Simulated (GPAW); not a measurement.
Runs of GPAW 26.7.0 on TePtSe. Symmetry: P3m1, No. 156, trigonal system. Conventional cell: a = 3.908 Å, b = 3.908 Å, c = 5.342 Å, α = 90.00°, β = 90.00°, γ = 120.00°. Pt (site symmetry 3m) has 3 Se at 2.59 Å and 3 Te at 2.65 Å as nearest neighbours. Around Te (site symmetry 3m) lie 3 Pt at 2.65 Å. Around Se (site symmetry 3m) lie 3 Pt at 2.59 Å. The cell comes from a database or a generator and needn't be the stable form of this composition.

| task | level | potentials or basis | cell | cutoff (eV) | maxiter | optimizer | fmax | max steps | convergence | gap on the mesh (eV) | pressure (GPa) | relaxed volume (Å³/atom) | largest force (eV/Å) |
| --- | --- | --- | --- | --- | --- | --- | --- | --- | --- | --- | --- | --- | --- |
| relaxation of cell and atoms | PBEsol+D3(BJ)+ATM | PAW data sets generated in the run's folder for this functional, pw | relaxed | 600 | 150 | BFGS | 0.02 eV/Å | 60 | density=1e-05 forces=0.0001 | none | 0.1 | 20.89 | 0.02 |
| relaxation of cell and atoms | PBEsol+D3 | PAW data sets generated in the run's folder for this functional, pw | relaxed | 600 | 150 | BFGS | 0.02 eV/Å | 60 | density=1e-05 forces=0.0001 | none | 0.1 | 20.85 | 0.02 |
| single point | LDA | the program's PAW data sets (release 1.2.1) made for this functional, pw | as given | 450 | 120 | - | - | - | default | none | (c) | - | 0.24 |
| band structure | PBEsol | PAW data sets generated in the run's folder for this functional, pw | as given | 600 | 150 | - | - | - | - | - | -2.8 | - | 0.05 |
| relaxation of cell and atoms | PBEsol | PAW data sets generated in the run's folder for this functional, pw | relaxed | 600 | 150 | BFGS | 0.02 eV/Å | 60 | density=1e-05 forces=0.0001 | none | 0.0 | (b) | 0.01 |
| band structure | LDA | the program's PAW data sets (release 1.2.1) made for this functional, pw | as given | 600 | 150 | - | - | - | - | - | -5.1 | - | 0.24 |
| relaxation of cell and atoms | PBEsol+D3(BJ) | PAW data sets generated in the run's folder for this functional, pw | relaxed | 600 | 150 | BFGS | 0.02 eV/Å | 60 | density=1e-05 forces=0.0001 | none | 0.0 | 20.74 | 0.01 |
| relaxation of cell and atoms | PBEsol+D4 | PAW data sets generated in the run's folder for this functional, pw | relaxed | 600 | 150 | BFGS | 0.02 eV/Å | 60 | density=1e-05 forces=0.0001 | none | 0.0 | (a) | 0.01 |

Alike in all rows: no spin polarisation; k mesh 6 × 6 × 4; smearing fermi-dirac 0.05 eV.

Question: Fill in the values left out.

Answer: (a) 21.12; (b) 21.80; (c) -5.4.

Caveats: the real-space grid changes only in steps as the cell moves (some runs); pairwise dispersion overbinds metals, which lowers pressure and volume (some runs); spin-orbit coupling is left out, which moves the levels of the heavy elements (some runs); the cutoff is short for stress and forces, so pressures can be off by a GPa or more (some runs).

A k mesh can miss the band edges, and the runs leave out spin-orbit coupling on Pt, Se, Te.

A gap of «none» marks a metal or a gap under the smearing width.

Timing: 8 timed runs behind this (inputs of 3 atoms) took 13 s to 11 min of wall time each (median 6.8 min), on one thread of Arm Neoverse V1 or Arm Neoverse V2. Of these: LDA single point, 13 s; LDA band structure, 86 s; PBEsol band structure, 92 s; PBEsol cell relaxation, 7.3 min; PBEsol+D3 cell relaxation, 7.4 min; PBEsol+D4 cell relaxation, 11 min. Each time covers all that its run computed. The hosts were shared with other jobs.
